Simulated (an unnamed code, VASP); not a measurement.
**Al35BN36 (B_Al): VASP beside the unnamed code**

Aim: how closely do two programs agree when they are given the same cell, functional and k mesh? Of the first pair: The structure shown is the start of the unnamed-code relaxation below; VASP solves that cell, so the two are compared at the walk's first step.

Program: the unnamed code. Level of theory: plane waves, with VASP 6.6.1 beside it; r2SCAN. Results are calculated unless marked as measured.

### 1. Set-up

The cell holds 72 atoms: 35 Al, 36 N and 1 B. Its edges and angles: a = 9.320 Å, b = 9.320 Å, c = 9.956 Å, α = 90.0°, β = 90.0°, γ = 120.0°. It derives from AlN (AlN (P6_3mc)). Nearest the centre at fractional (0.444, 0.556, 0.500): B72 at 0.05 Å, N56 at 1.84 Å, N52 at 1.85 Å, N40 at 1.86 Å, N55 at 1.91 Å, Al7 at 3.02 Å, Al22 at 3.04 Å, Al18 at 3.09 Å. The cell carries charge −1.

Structure file:

```xyz
72
Lattice="9.3196 0.0000 0.0000 -4.6598 8.0710 0.0000 0.0000 0.0000 9.9565" Properties=species:S:1:pos:R:3 pbc="T T T"
Al    1.5432    0.9449    2.4941
Al   -0.0372    1.7638    4.9896
Al    1.5167    0.8740    7.4887
Al    0.0431    1.7737    9.9368
Al   -0.0141    3.5786    2.4379
Al   -1.5521    4.4822    4.9243
Al    0.0258    3.5913    7.4208
Al   -1.5920    4.4533    0.0040
Al   -1.5665    6.3233    2.4703
Al   -3.1413    7.1756    4.9384
Al   -1.5694    6.2332    7.4465
Al   -3.0899    7.1432    9.9170
Al    4.6376    0.9370    2.5048
Al    3.1487    1.7762    4.9947
Al    4.6631    0.8841    7.4151
Al    3.1539    1.8005    9.9381
Al    3.1147    3.5990    2.4373
Al    3.0794    3.5583    7.4940
Al    1.5289    4.4544    0.0283
Al    1.5099    6.2885    2.4628
Al   -0.0230    7.1747    5.0187
Al    1.5941    6.2565    7.4436
Al    0.0037    7.1943    9.9069
Al    7.7785    0.9452    2.4873
Al    6.1677    1.7904    4.9952
Al    7.7310    0.8709    7.4875
Al    6.1735    1.7706    0.0162
Al    6.2152    3.5856    2.4352
Al    4.6578    4.4764    5.0237
Al    6.2602    3.5964    7.4495
Al    4.6196    4.5031    9.9298
Al    4.6782    6.3142    2.5136
Al    3.0909    7.2027    4.9362
Al    4.6493    6.2967    7.5083
Al    3.1420    7.1752    9.9173
N     1.5090    0.8803    4.4011
N     0.0246    1.7500    1.8970
N     1.5272    0.9060    9.3214
N    -0.0418    1.8058    6.8984
N     0.0435    3.5849    4.3603
N    -1.5656    4.5310    1.8844
N     0.0099    3.6070    9.4078
N    -1.5513    4.5317    6.8884
N    -1.5076    6.2975    4.3813
N    -3.0935    7.1260    1.8941
N    -1.5200    6.2562    9.3324
N    -3.0612    7.1533    6.8707
N     4.6442    0.9362    4.3583
N     3.1458    1.7628    1.8928
N     4.6878    0.9382    9.3616
N     3.0640    1.7810    6.8970
N     3.0620    3.5726    4.4025
N     1.5450    4.4623    1.8514
N     3.1416    3.6196    9.3484
N     1.5827    4.4455    6.8867
N     1.5540    6.2319    4.4055
N     0.0284    7.1371    1.9135
N     1.5738    6.2778    9.4086
N    -0.0282    7.2154    6.8708
N     7.7208    0.9056    4.3660
N     6.2122    1.8435    1.8980
N     7.8153    0.8868    9.3625
N     6.2134    1.8435    6.8717
N     6.2029    3.6198    4.4213
N     4.6259    4.4733    1.8604
N     6.1786    3.5699    9.3312
N     4.7090    4.4840    6.8653
N     4.6188    6.2970    4.3640
N     3.0871    7.1824    1.8503
N     4.6755    6.2306    9.3705
N     3.1319    7.1320    6.8651
B     1.5483    4.4541    4.9344
```

### 2. The unnamed code: relaxation, r2SCAN

The unnamed code runs on its PAW soft_1 files.

The two programs are compared at the cell with which this relaxation starts, whose forces are those of its first step.

The input, input.yaml:

```yaml
crystal:
  lattice:
    - [9.31956554, 9.0e-08, 0.0]
    - [-4.65978284, 8.07098046, 0.0]
    - [0.0, 0.0, 9.95647772]
  atoms:
    - { symbol: Al, position: [0.22222222, 0.11111111, 0.24960167] }
    - { symbol: Al, position: [0.11111111, 0.22222222, 0.49960167] }
    - { symbol: "N", position: [0.22222222, 0.11111111, 0.44039833] }
    - { symbol: "N", position: [0.11111111, 0.22222222, 0.19039833] }
    - { symbol: Al, position: [0.22222222, 0.11111111, 0.74960167] }
    - { symbol: Al, position: [0.11111111, 0.22222222, 0.99960167] }
    - { symbol: "N", position: [0.22222222, 0.11111111, 0.94039833] }
    - { symbol: "N", position: [0.11111111, 0.22222222, 0.69039833] }
    - { symbol: Al, position: [0.22222222, 0.44444444, 0.24960167] }
    - { symbol: Al, position: [0.11111111, 0.55555556, 0.49960167] }
    - { symbol: "N", position: [0.22222222, 0.44444444, 0.44039833] }
    - { symbol: "N", position: [0.11111111, 0.55555556, 0.19039833] }
    - { symbol: Al, position: [0.22222222, 0.44444444, 0.74960167] }
    - { symbol: Al, position: [0.11111111, 0.55555556, 0.99960167] }
    - { symbol: "N", position: [0.22222222, 0.44444444, 0.94039833] }
    - { symbol: "N", position: [0.11111111, 0.55555556, 0.69039833] }
    - { symbol: Al, position: [0.22222222, 0.77777778, 0.24960167] }
    - { symbol: Al, position: [0.11111111, 0.88888889, 0.49960167] }
    - { symbol: "N", position: [0.22222222, 0.77777778, 0.44039833] }
    - { symbol: "N", position: [0.11111111, 0.88888889, 0.19039833] }
    - { symbol: Al, position: [0.22222222, 0.77777778, 0.74960167] }
    - { symbol: Al, position: [0.11111111, 0.88888889, 0.99960167] }
    - { symbol: "N", position: [0.22222222, 0.77777778, 0.94039833] }
    - { symbol: "N", position: [0.11111111, 0.88888889, 0.69039833] }
    - { symbol: Al, position: [0.55555556, 0.11111111, 0.24960167] }
    - { symbol: Al, position: [0.44444444, 0.22222222, 0.49960167] }
    - { symbol: "N", position: [0.55555556, 0.11111111, 0.44039833] }
    - { symbol: "N", position: [0.44444444, 0.22222222, 0.19039833] }
    - { symbol: Al, position: [0.55555556, 0.11111111, 0.74960167] }
    - { symbol: Al, position: [0.44444444, 0.22222222, 0.99960167] }
    - { symbol: "N", position: [0.55555556, 0.11111111, 0.94039833] }
    - { symbol: "N", position: [0.44444444, 0.22222222, 0.69039833] }
    - { symbol: Al, position: [0.55555556, 0.44444444, 0.24960167] }
    - { symbol: B, position: [0.44444444, 0.55555556, 0.49960167] }
    - { symbol: "N", position: [0.55555556, 0.44444444, 0.44039833] }
    - { symbol: "N", position: [0.44444444, 0.55555556, 0.19039833] }
    - { symbol: Al, position: [0.55555556, 0.44444444, 0.74960167] }
    - { symbol: Al, position: [0.44444444, 0.55555556, 0.99960167] }
    - { symbol: "N", position: [0.55555556, 0.44444444, 0.94039833] }
    - { symbol: "N", position: [0.44444444, 0.55555556, 0.69039833] }
    - { symbol: Al, position: [0.55555556, 0.77777778, 0.24960167] }
    - { symbol: Al, position: [0.44444444, 0.88888889, 0.49960167] }
    - { symbol: "N", position: [0.55555556, 0.77777778, 0.44039833] }
    - { symbol: "N", position: [0.44444444, 0.88888889, 0.19039833] }
    - { symbol: Al, position: [0.55555556, 0.77777778, 0.74960167] }
    - { symbol: Al, position: [0.44444444, 0.88888889, 0.99960167] }
    - { symbol: "N", position: [0.55555556, 0.77777778, 0.94039833] }
    - { symbol: "N", position: [0.44444444, 0.88888889, 0.69039833] }
    - { symbol: Al, position: [0.88888889, 0.11111111, 0.24960167] }
    - { symbol: Al, position: [0.77777778, 0.22222222, 0.49960167] }
    - { symbol: "N", position: [0.88888889, 0.11111111, 0.44039833] }
    - { symbol: "N", position: [0.77777778, 0.22222222, 0.19039833] }
    - { symbol: Al, position: [0.88888889, 0.11111111, 0.74960167] }
    - { symbol: Al, position: [0.77777778, 0.22222222, 0.99960167] }
    - { symbol: "N", position: [0.88888889, 0.11111111, 0.94039833] }
    - { symbol: "N", position: [0.77777778, 0.22222222, 0.69039833] }
    - { symbol: Al, position: [0.88888889, 0.44444444, 0.24960167] }
    - { symbol: Al, position: [0.77777778, 0.55555556, 0.49960167] }
    - { symbol: "N", position: [0.88888889, 0.44444444, 0.44039833] }
    - { symbol: "N", position: [0.77777778, 0.55555556, 0.19039833] }
    - { symbol: Al, position: [0.88888889, 0.44444444, 0.74960167] }
    - { symbol: Al, position: [0.77777778, 0.55555556, 0.99960167] }
    - { symbol: "N", position: [0.88888889, 0.44444444, 0.94039833] }
    - { symbol: "N", position: [0.77777778, 0.55555556, 0.69039833] }
    - { symbol: Al, position: [0.88888889, 0.77777778, 0.24960167] }
    - { symbol: Al, position: [0.77777778, 0.88888889, 0.49960167] }
    - { symbol: "N", position: [0.88888889, 0.77777778, 0.44039833] }
    - { symbol: "N", position: [0.77777778, 0.88888889, 0.19039833] }
    - { symbol: Al, position: [0.88888889, 0.77777778, 0.74960167] }
    - { symbol: Al, position: [0.77777778, 0.88888889, 0.99960167] }
    - { symbol: "N", position: [0.88888889, 0.77777778, 0.94039833] }
    - { symbol: "N", position: [0.77777778, 0.88888889, 0.69039833] }
  host:
    repeats: [3, 3, 2]
    atoms:
      - { symbol: Al, position: [0.66666667, 0.33333333, 0.49920333] }
      - { symbol: Al, position: [0.33333333, 0.66666667, 0.99920333] }
      - { symbol: "N", position: [0.66666667, 0.33333333, 0.88079667] }
      - { symbol: "N", position: [0.33333333, 0.66666667, 0.38079667] }
total_charge: -1
basis:
  ecutwfc: 500
  xc_grid: 2
hamiltonian:
  xc: r2scan
  pseudopotentials: { kind: paw, paw: { folder: soft_1 } }
kpoints:
  mp_grid: { grid: [1, 1, 1], shift: [0.25, 0.25, 0.25] }
magnetization:
  spin_polarized: true
  initial_magnetization: 1
  spin_locking: { lock_magnetization: hard }
scf:
  occupations: { method: fixed }
  max_iter: 100
output:
  forces: true
  charged_corrections:
    epsilon: [4.49, 4.49, 4.72]
    static_epsilon: [8.15, 8.15, 9.65]
    defect_position: [0.444444, 0.555556, 0.499602]
relax:
  f_tol: 0.02
  max_steps: 80
  random_displacement: { amplitude: 0.05, seed: 2510 }
checkpoint:
  write: "../qm1_M1.relax.run"
  compress: false
  write_wavefunctions: true
  write_every: 100000
```

Started as:

```console
$ dft run input.yaml --threads 4 --pin off --max-ram 7536MiB --backend cpu --events-out ev --progress --plain --runs-dir out
```

Numbers of over 12 decimals in the logs are rounded to 6 here.

The log of the run:

```text
Warning: This run holds its total moment fixed (magnetization.spin_locking.lock_magnetization: hard) and mixes its density by anderson or broyden (scf.mixing.algorithm, typed or taken by auto). Slabs with a fixed moment have converged under broyden above another state at the same moment, at the default mixing steps and at smaller ones, and under scf.lower_state_search: standard, light or off a state that such a mixer [...]
Engine: dft, aarch64-unknown-linux-gnu
Pseudopotentials: kind: paw
Pseudopotential: Al, paw, valence charge 3, recommended cutoff 500 eV (meta_gga), soft_1/Al.paw
Pseudopotential: N, paw, valence charge 5, recommended cutoff 500 eV (meta_gga), soft_1/N.paw
Pseudopotential: B, paw, valence charge 3, recommended cutoff 500 eV (meta_gga), soft_1/B.paw
Functional definition: r2SCAN
  parameter k0 = 0.174
  parameter k1 = 0.065
  parameter a1 = 4.9479
  exchange = r2scan_x(k0 = k0, k1 = k1, a1 = a1)
  correlation = r2scan_c
Crystal: 72 atoms, lattice volume = 748.907 Å³
Basis set: ecut = 500 eV, 18913 PW (Γ), exchange–correlation on 144×144×150 points (8 copies of the dense FFT grid, shifted against one another)
Bands: 217, of which v1, the nominal top of the filled ones, is band 145 counted from 1 (144 counted from 0)
Symmetry: 1 space group operations
k-points: 1
Non-local potential: Al, projectors of the file, l = 0: 2, l = 1: 2, l = 2: 1
Non-local potential: N, projectors of the file, l = 0: 2, l = 1: 2, l = 2: 1
Non-local potential: B, projectors of the file, l = 0: 2, l = 1: 2, l = 2: 1
PAW form: soft (Blöchl's): semilocal exchange-correlation on the pseudo side does not see the compensation charge
PAW frozen core: Al, regenerated for the run's functional (the file was generated under x = pbe(κ = 0.804, μ = 0.219515), c = pbe(β = 0.066725))
PAW frozen core: N, regenerated for the run's functional (the file was generated under x = pbe(κ = 0.804, μ = 0.219515), c = pbe(β = 0.066725))
PAW frozen core: B, regenerated for the run's functional (the file was generated under x = pbe(κ = 0.804, μ = 0.219515), c = pbe(β = 0.066725))
PAW one-centre angular grid: Al, 302 points (default); XC on 160 Gauss nodes
PAW one-centre angular grid: N, 302 points (default); XC on 160 Gauss nodes
PAW one-centre angular grid: B, 302 points (default); XC on 223 of its mesh's 2233 points in the sphere
Initial density: superposition of atomic densities (chi_scale 0.1, normalization cell, long waves kept (reshape's long-wave potential 0.14 eV rms))
Starting moments: Σ|m| = 1 μB on 72 of 72 sites
Initial wavefunctions: pseudopotential atomic-orbital guess
Functional: x = r2scan, c = r2scan; τ floored in thin density (d = 2e-4 eV/Å³)
SCF iter   1: F=—  HF=-33058.934701 eV  |F-HF|=—  |Δ(HF+E_count)|=         —  Δρ=6.56e-2 (↑6.55e-2 ↓6.56e-2)  dr2=1.60e2  dr2_τ=4.71e0  dr2_m=3.52e-3  M=1.000 μB ∫|m|=1.001 μB  β_m=1.20  ethr=3.10e-3  ⟨swp⟩=4.0  Hψ=1374  notcnv=0  defer=134
preconditioner: auto → Resta (q_TF=auto, 2.328 Å⁻¹)  ε∞=3.3  [insulator: Δε(μ)=0.695 eV  Ē_g=15.186 eV  n_scr=156 (ndim 8)  ℏωp=23.1 eV  f_vac=0.000  ε∞_Penn≈3.3]
spin=Collinear: Resta preconditioning applied to the charge; magnetization (m = ρ↑ − ρ↓) channel mixes plain (no charge-response kernel on spin).
SCF iter   2: F=—  HF=-33027.537869 eV  |F-HF|=—  |Δ(HF+E_count)|=    3.14e1  Δρ=3.41e-2 (↑3.41e-2 ↓3.40e-2)  dr2=4.28e1  dr2_τ=3.61e-1  dr2_m=1.22e-3  M=1.000 μB ∫|m|=1.058 μB  β_m=1.20  ethr=3.10e-3  ⟨swp⟩=3.0  Hψ=756  notcnv=0  defer=139  κ⁻¹=1.0e0(r=1)
SCF iter   3: F=—  HF=-33023.777935 eV  |F-HF|=—  |Δ(HF+E_count)|=    3.76e0  Δρ=1.77e-2 (↑1.77e-2 ↓1.74e-2)  dr2=5.59e0  dr2_τ=5.99e-2  dr2_m=7.38e-3  M=1.000 μB ∫|m|=1.090 μB  β_m=1.20  ethr=3.10e-3  ⟨swp⟩=3.0  Hψ=841  notcnv=0  defer=134  κ⁻¹=6.1e-2(r=2)
SCF iter   4: F=—  HF=-33024.411152 eV  |F-HF|=—  |Δ(HF+E_count)|=   6.33e-1  Δρ=1.19e-2 (↑1.19e-2 ↓1.18e-2)  dr2=2.20e0  dr2_τ=2.99e-2  dr2_m=1.22e-3  M=1.000 μB ∫|m|=1.140 μB  β_m=1.20  ethr=1.93e-3  ⟨swp⟩=2.0  Hψ=386  notcnv=0  defer=138  κ⁻¹=6.0e-3(r=3)
SCF iter   5: F=—  HF=-33024.571475 eV  |F-HF|=—  |Δ(HF+E_count)|=   1.60e-1  Δρ=1.63e-3 (↑1.50e-3 ↓1.63e-3)  dr2=3.93e-2  dr2_τ=9.55e-4  dr2_m=4.24e-3  M=1.000 μB ∫|m|=1.188 μB  β_m=1.20  ethr=7.60e-4  ⟨swp⟩=2.5  Hψ=529  notcnv=0  defer=140  κ⁻¹=3.9e-4(r=4)
[...]
k-point 0 ↓: bands = [... 141 lower, 6.5292, 6.5796, 6.7088, 12.5237, 12.7237, 12.7851, 12.9646, 13.0116, ... 68 higher]
--- Relaxed structure (9 steps of the walk, 8 accepted, 0 SCFs on fresh bases) ---
  F+E_penalty+E_count = -33027.93694953 eV   max|allowed force component| = 7.751e-3 eV/Å
  atoms:
    - { symbol: Al, position: [0.223020, 0.111358, 0.247852] }
    - { symbol: Al, position: [0.114252, 0.228206, 0.496493] }
    - { symbol: N, position: [0.220627, 0.111002, 0.438713] }
    - { symbol: N, position: [0.115143, 0.220299, 0.185115] }
    - { symbol: Al, position: [0.222031, 0.110997, 0.747560] }
    - { symbol: Al, position: [0.112888, 0.223411, 0.996528] }
    - { symbol: N, position: [0.223177, 0.111066, 0.937703] }
    - { symbol: N, position: [0.110974, 0.221434, 0.688131] }
    - { symbol: Al, position: [0.211948, 0.440045, 0.259186] }
    - { symbol: Al, position: [0.113371, 0.551092, 0.495310] }
    - { symbol: N, position: [0.257665, 0.461892, 0.453258] }
    - { symbol: N, position: [0.115393, 0.562437, 0.183799] }
    - { symbol: Al, position: [0.225059, 0.445869, 0.740867] }
    - { symbol: Al, position: [0.112836, 0.556710, 0.995812] }
    - { symbol: N, position: [0.223700, 0.445559, 0.932989] }
    - { symbol: N, position: [0.110751, 0.555290, 0.687559] }
    - { symbol: Al, position: [0.223075, 0.778807, 0.247520] }
    - { symbol: Al, position: [0.110192, 0.888177, 0.498129] }
    - { symbol: N, position: [0.220269, 0.775991, 0.438413] }
    - { symbol: N, position: [0.111706, 0.889227, 0.189453] }
    - { symbol: Al, position: [0.221892, 0.777347, 0.747107] }
    - { symbol: Al, position: [0.111804, 0.889257, 0.999073] }
    - { symbol: N, position: [0.223427, 0.779746, 0.937149] }
    - { symbol: N, position: [0.110616, 0.888359, 0.689062] }
    - { symbol: Al, position: [0.556371, 0.111583, 0.249071] }
    - { symbol: Al, position: [0.442333, 0.226288, 0.498729] }
    - { symbol: N, position: [0.552800, 0.109753, 0.440342] }
    - { symbol: N, position: [0.446349, 0.224203, 0.191255] }
    - { symbol: Al, position: [0.554566, 0.110590, 0.748591] }
    - { symbol: Al, position: [0.445054, 0.223715, 0.999280] }
    - { symbol: N, position: [0.554840, 0.111203, 0.939324] }
    - { symbol: N, position: [0.444437, 0.222235, 0.688934] }
    - { symbol: Al, position: [0.552280, 0.447848, 0.253614] }
    - { symbol: B, position: [0.445517, 0.555451, 0.504637] }
    - { symbol: N, position: [0.543834, 0.457001, 0.447699] }
    - { symbol: N, position: [0.438976, 0.552619, 0.188763] }
    - { symbol: Al, position: [0.554695, 0.445949, 0.745224] }
    - { symbol: Al, position: [0.442331, 0.554637, 1.000311] }
    - { symbol: N, position: [0.554661, 0.445678, 0.937401] }
    - { symbol: N, position: [0.447106, 0.556611, 0.672228] }
    - { symbol: Al, position: [0.552103, 0.771144, 0.253522] }
    - { symbol: Al, position: [0.441796, 0.882036, 0.498602] }
    - { symbol: N, position: [0.543959, 0.754156, 0.447517] }
    - { symbol: N, position: [0.446498, 0.888609, 0.191096] }
    - { symbol: Al, position: [0.554693, 0.775431, 0.744991] }
    - { symbol: Al, position: [0.445156, 0.888310, 0.999086] }
    - { symbol: N, position: [0.554727, 0.776352, 0.937181] }
    - { symbol: N, position: [0.444346, 0.888323, 0.688775] }
    - { symbol: Al, position: [0.895925, 0.122050, 0.253808] }
[...]
- { symbol: Al, position: [0.896678, 0.440722, 0.254101] }
    - { symbol: Al, position: [0.772065, 0.557692, 0.500969] }
    - { symbol: N, position: [0.881821, 0.444928, 0.445278] }
    - { symbol: N, position: [0.777014, 0.552699, 0.193349] }
    - { symbol: Al, position: [0.888689, 0.444845, 0.747584] }
    - { symbol: Al, position: [0.777065, 0.554387, 1.001781] }
    - { symbol: N, position: [0.888789, 0.445087, 0.938468] }
    - { symbol: N, position: [0.777821, 0.556849, 0.691281] }
    - { symbol: Al, position: [0.888183, 0.777380, 0.249317] }
    - { symbol: Al, position: [0.772540, 0.881514, 0.500807] }
    - { symbol: N, position: [0.888562, 0.777905, 0.439899] }
    - { symbol: N, position: [0.777026, 0.890454, 0.193244] }
    - { symbol: Al, position: [0.888831, 0.777831, 0.751258] }
    - { symbol: Al, position: [0.777006, 0.889466, 1.001699] }
    - { symbol: N, position: [0.888580, 0.777968, 0.942045] }
    - { symbol: N, position: [0.777956, 0.887583, 0.691125] }
```

Wall time 4.9 min (4 threads of Arm Neoverse V1, shared host); peak memory 2.7 GiB.

Reading the cycles: dr2 is the Hartree energy of the density residual (eV), the measure of convergence; HF is the Harris–Foulkes estimate of the energy, which meets the free energy F at convergence.

(Part 1 of 2 ends here.)

[Lines on the potential files, build, host, timing and source positions are cut from VASP's logs without a mark.]

[Logs are printed without paths, hosts, clocks, repeated set-up lines and the standing remarks that a program may print on its own settings, such as how far it seeks lower states.]

[Hosts, paths, dates, database ids (printed as entryN), source tags and the programs' standing remarks are cut or masked in the printed files.]

[VASP runs that did not converge can be left out without a line of their own.]
